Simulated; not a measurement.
# LaIrSi3 (LaSi3Ir-type): zero-pressure volume and bulk modulus with r²SCAN

The task here is to estimate one member of a computed series from the others.

Method: DFT r²SCAN, scalar-relativistic, plane waves, PAW.

1 further run of the same task is left out (set aside as unsound or not needed).

## Starting point

Symmetry: I4mm, No. 107, tetragonal system. The conventional cell has a = 4.273 Å, b = 4.273 Å, c = 9.853 Å, α = 90.00°, β = 90.00°, γ = 90.00°. La (site symmetry 4mm) is surrounded by 12 Si at 3.14 to 3.36 Å and 5 Ir at 3.38 to 3.40 Å. Si (site symmetry 2mm) is surrounded by 2 Ir at 2.39 Å and 2 Si at 2.59 Å and 4 La at 3.16 to 3.36 Å. Around Si (site symmetry 4mm) lie 1 Ir at 2.38 Å and 4 Si at 2.59 Å and 4 La at 3.14 Å. Around Ir (site symmetry 4mm) lie 5 Si at 2.38 to 2.39 Å.

Coordinates:

```cif
data_structure
_symmetry_space_group_name_H-M 'P 1'
_symmetry_Int_Tables_number 1
_cell_length_a 5.7792
_cell_length_b 5.7792
_cell_length_c 5.7792
_cell_angle_alpha 136.606
_cell_angle_beta 136.606
_cell_angle_gamma 63.044
_cell_volume 89.95
loop_
_atom_site_label
_atom_site_type_symbol
_atom_site_fract_x
_atom_site_fract_y
_atom_site_fract_z
_atom_site_occupancy
La1 La 0.99894 0.99894 0.00000 1
Si1 Si 0.76276 0.26276 0.50000 1
Si2 Si 0.26276 0.76276 0.50000 1
Si3 Si 0.41152 0.41152 0.00000 1
Ir1 Ir 0.65351 0.65351 0.00000 1
```

An earlier run on this cell at PBE gave 2.12 GPa at 17.990 Å³/atom (8×8×8 mesh), no gap.

Set-up of the first run:

File input.yaml:

```yaml
crystal:
  lattice:
    - [-2.1365299758, 2.1365299758, 4.9263703542]
    - [2.1365299758, -2.1365299758, 4.9263703542]
    - [2.1365299758, 2.1365299758, -4.9263703542]
  atoms:
    - { symbol: La, position: [-0.0010556108, -0.0010556108, 0.0] }
    - { symbol: Si, position: [0.7627625296, 0.2627625296, 0.5] }
    - { symbol: Si, position: [0.2627625296, 0.7627625296, 0.5] }
    - { symbol: Si, position: [0.4115155587, 0.4115155587, 0.0] }
    - { symbol: Ir, position: [0.6535149928, 0.6535149928, 0.0] }
basis:
  ecutwfc: 500
  ecutrho_ratio: 4
kpoints:
  mp_grid: { grid: [8, 8, 8] }
hamiltonian:
  xc: r2scan
scf:
  occupations: { method: gaussian, width: 0.05 }
output:
  forces: true
  stress: true
  eigenvalues: true
relax:
  f_tol: 0.02
  max_steps: 40
  cell: { stress_tol: 0.2, fix: [volume] }
```

On the command line:

```bash
$ dft run input.yaml --threads 8 --pin off --max-ram 12288MiB --backend cpu --events-out ev --progress --plain --runs-dir out
```

Among the steps run: At the given cell; Stepping to 18.127 Å³/atom; Volume × 0.98 of the new zero; Volume × 1.02 of the new zero; Volume × 0.96 of the new zero; Volume × 1.04 of the new zero.

One of the session's tables, all rows but one given; the rest of the session is left out.

It belongs to the step «Energy and pressure against volume». 

| volume (Å³/atom) | energy (meV/atom) | pressure (GPa) |
| --- | --- | --- |
| 17.402 | 13.14 | 5.88 |
| 17.765 | ? | ? |
| 18.127 | 0.00 | 0.15 |
| 18.490 | 2.44 | -2.28 |
| 18.852 | 10.10 | -4.47 |

Estimate the missing values for volume (Å³/atom) = 17.765.

Worked estimate for «energy (meV/atom)». A straight line through the neighbours (17.402, 13.14) and (18.127, 0.00) gives 13.14 + (0.00 − 13.14) × (17.765 − 17.402) / (18.127 − 17.402) = 6.56; a parabola fitted to 3 rows on both sides gives 3.56.

As computed: energy (meV/atom): 3.34; pressure (GPa): 2.85. In «energy (meV/atom)» the line misses by +3.22 and the parabola by +0.22.

Wall-clock times with 5 atoms in the input, where recorded: PBE fixed-volume relaxation, 13 s; r2SCAN fixed-volume relaxation (6 runs), 21 to 26 s each. They ran on 8 threads of Arm Neoverse V1. This isn't a like-for-like benchmark. The hosts were shared with other jobs. The program was a development build.
